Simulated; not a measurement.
How much do the gradients of LuPO4 depend on the method?

Cell: an entry of the Crystallography Open Database (COD) (the cell was measured well above room temperature), ions relaxed with PBE at fixed cell.

```xyz
12
Lattice="-3.3975 3.3975 2.9809 3.3975 -3.3975 2.9809 3.3975 3.3975 -2.9809" Properties=species:S:1:pos:R:3 pbc="T T T"
Lu    0.0000    3.3976    1.4905
Lu    0.0000    0.0000    0.0000
P     0.0000    0.0000    2.9809
P     3.3975    0.0000    1.4905
O     0.0000    1.2065    2.0097
O     2.1911    0.0000    0.5192
O     3.3975    2.1911   -0.9712
O     4.6040    0.0000    0.5192
O     3.3975   -1.2065    2.4617
O     2.1911    3.3975    0.9712
O     3.3975    1.2065    2.4617
O     1.2065    0.0000    3.9521
```

Atoms are numbered from 1 in the order listed; like atoms form one site, named after its first atom.

First run. Method: Kohn–Sham DFT, PBE, plane waves and PAW, scalar-relativistic, 420 eV cutoff, Γ-centred 5×5×5 k-points, Fermi–Dirac smearing 0.02 eV.

```
site  atom  V_zz (10²¹ V/m²)     η
  Lu     1             -3.02  0.00
   P     3             -0.61  0.00
   O     5              9.22  0.21
```

Second run. The same atoms and settings, except that spin–orbit coupling is included (fully relativistic PAW files).

Question: What does the second run give?

Answer: 

```
site  atom   V_zz     η  change of V_zz
  Lu     1  -3.12  0.00           -0.10
   P     3  -0.61  0.00            0.00
   O     5   9.23  0.22           +0.01
```

The largest change of V_zz is on Lu, from -3.02 to -3.12. In per cent, |V_zz| changes by +3 on Lu, -1 on P, 0 on O (all sites that start above 0.5).

At this cell the principal stresses reach 5 GPa in size with PBE, which can matter for small gradients.

Of two timed runs behind this (inputs of 12 atoms), the shorter needed 55 s of wall time and the longer 2.8 min, on one thread of Arm Neoverse V1. Launch command: `dft run input.yaml --threads 1 --pin off --max-ram 2560MiB --backend cpu --events-out ev --progress --plain --runs-dir out`. The hosts were shared, and the program was a development build.
